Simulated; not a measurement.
# TiB: how the settings move a single-point run

How sensitive is a single-point run of TiB to its settings? A reference run comes first, then one run with altered input.

Program: an electronic-structure code. Level of theory: reference: DFT, r2SCAN, all-electron LAPW, scalar-relativistic. These are calculated values, not measurements.

10 further runs of the same task are left out: 10 for a broken database entry.

## Step 1: Starting point

Symmetry: R3m, No. 160, trigonal system. The conventional cell has a = 2.971 Å, b = 2.971 Å, c = 7.278 Å, α = 90.00°, β = 90.00°, γ = 120.00°. Ti (site symmetry 3m) has 4 B at 1.77 to 2.00 Å as nearest neighbours. B (site symmetry 3m) has 4 Ti at 1.77 to 2.00 Å as nearest neighbours.

Coordinates:

```cif
data_structure
_symmetry_space_group_name_H-M 'R3m:H'
_symmetry_Int_Tables_number 160
_cell_length_a 2.9713
_cell_length_b 2.9713
_cell_length_c 7.2781
_cell_angle_alpha 90.000
_cell_angle_beta 90.000
_cell_angle_gamma 120.000
_cell_volume 55.65
loop_
_atom_site_label
_atom_site_type_symbol
_atom_site_symmetry_multiplicity
_atom_site_Wyckoff_symbol
_atom_site_fract_x
_atom_site_fract_y
_atom_site_fract_z
_atom_site_occupancy
Ti1 Ti 3 a 0.66667 0.33333 0.07083 1
B1 B 3 a 0.33333 0.66667 0.67917 1
```

## Step 2: The reference run

Contents of input.yaml:

```yaml
crystal:
  lattice:
    - [0.0, 2.101, 2.101]
    - [2.101, 0.0, 2.101]
    - [2.101, 2.101, 0.0]
  atoms:
    - { symbol: Ti, position: [0.2625, 0.2625, 0.2625] }
    - { symbol: B, position: [-0.0125, -0.0125, -0.0125] }
kpoints:
  mp_grid: { grid: [12, 12, 12] }
scf:
  occupations: { method: fermi_dirac, width: 0.05 }
hamiltonian:
  xc: r2scan
  pseudopotentials: { kind: all_electron, lapw: { basis_error: 0.001 } }
output:
  forces: true
  stress: true
  eigenvalues: true
  populations: true
```

Run with:

```bash
$ dft run input.yaml --threads 1 --pin off --max-ram 2048MiB --backend cpu --events-out ev --progress --plain --runs-dir out
```

## Step 3: Variant: n_extra_bands 32, accuracy medium, xc_grid 4

input.yaml: that of step 2 with these lines changed.

```diff
@@ -12,2 +12,3 @@
   occupations: { method: fermi_dirac, width: 0.05 }
+  n_extra_bands: 32
 hamiltonian:
@@ -20 +21,4 @@
   populations: true
+accuracy: medium
+basis:
+  xc_grid: 4
```

What does the calculation give? Wanted: for each run, ending; energy change; pressure; gap; force.

**Answer**, as computed:

```
                                            run     ending  energy change  pressure (GPa)  gap (eV)  force (eV/Å)  cycles     time
                                      reference  converged              0           121.9      0.00          2.36       8     56 s
1: n_extra_bands 32, accuracy medium, xc_grid 4  converged   0.0 meV/atom           121.9      0.00          2.36       8  1.9 min
```

Residual by cycle in the longest SCF loop of each run; runs are numbered as in the table. The quantity is the density residual dr2, in eV.

```
cycle  reference    run 1
    1       3.54     3.54
    2       0.71    0.708
    3     0.0406   0.0411
    4    0.00146  0.00146
    5     3.9e-5   3.8e-5
    6     3.7e-6   3.7e-6
    7     2.0e-7   2.0e-7
    8     8.1e-9   7.9e-9
```

What this shows: Changing the band count, accuracy level and numerical grids leaves the energy as it was (0.0 meV/atom). Cost: 1.9 min against 56 s. The structure is not at rest: the sound run finds 122 GPa, so these are no properties of the relaxed crystal. The reference leaves spin out although Ti can carry a moment, so its state need not be the lowest.

Hardware used for the timed runs behind this: one thread of Intel Xeon Platinum 8259CL (Skylake/Cascade Lake). The hosts were shared, and the program was a development build.
